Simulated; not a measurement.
Runs of the program on SrCo2As2. The structure is tetragonal, space group I4/mmm (No. 139). Conventional cell: a = 3.982 Å, b = 3.982 Å, c = 11.449 Å, α = 90.00°, β = 90.00°, γ = 90.00°. Sr (site symmetry 4/mmm) has 8 As at 3.29 Å and 8 Co at 3.49 Å as nearest neighbours. Around As (site symmetry 4mm) lie 4 Co at 2.30 Å. Co (site symmetry -4m2) is surrounded by 4 As at 2.30 Å. The cell is a database's computed one.

```tsv
task	spin	cell	k mesh	smearing	points for each segment of the path	gap on the mesh (eV)	pressure (GPa)	moment (μB)	largest force (eV/Å)
single point	collinear, ferromagnetic start	as given	9 × 9 × 9	gaussian 0.011 eV	-	none	2.1	1.16	0.56
band structure	collinear, ferromagnetic start	as given	9 × 9 × 9	fermi-dirac 0.05 eV	14	none	2.1	1.12	0.55
relaxation of cell and atoms	collinear, ferromagnetic start	relaxed	9 × 9 × 9	fermi-dirac 0.05 eV	-	-	0.0	(a)	-
band structure	non-collinear, ferromagnetic start, SOC	as given	7 × 7 × 7	fermi-dirac 0.05 eV	14	none	2.2	(b)	0.55
```

Alike in all rows: level PBE; potentials or basis built-in PAW; cutoff (eV) 420.

Estimate the missing entries.

(a) 1.00; (b) 1.23.

Caveats: the plane-wave basis is chosen anew once the cell has moved, so the energies of steps on either side of that aren't comparable (some runs); the thresholds are loose for stress (some runs).

A k mesh can miss the band edges, and rows without SOC leave out spin-orbit coupling on As, Sr.

A gap of «none» marks a metal or a gap under the smearing width.

Wall times with 5 atoms in the input: PBE single point, 27 s; PBE band structure, 43 s; PBE cell relaxation, 1.9 min; PBE band structure with spin-orbit coupling, 5.6 min. They ran on 2 threads of Intel Xeon Platinum 8259CL (Skylake/Cascade Lake). This isn't a like-for-like benchmark. The hosts were shared with other jobs. The program was a development build.
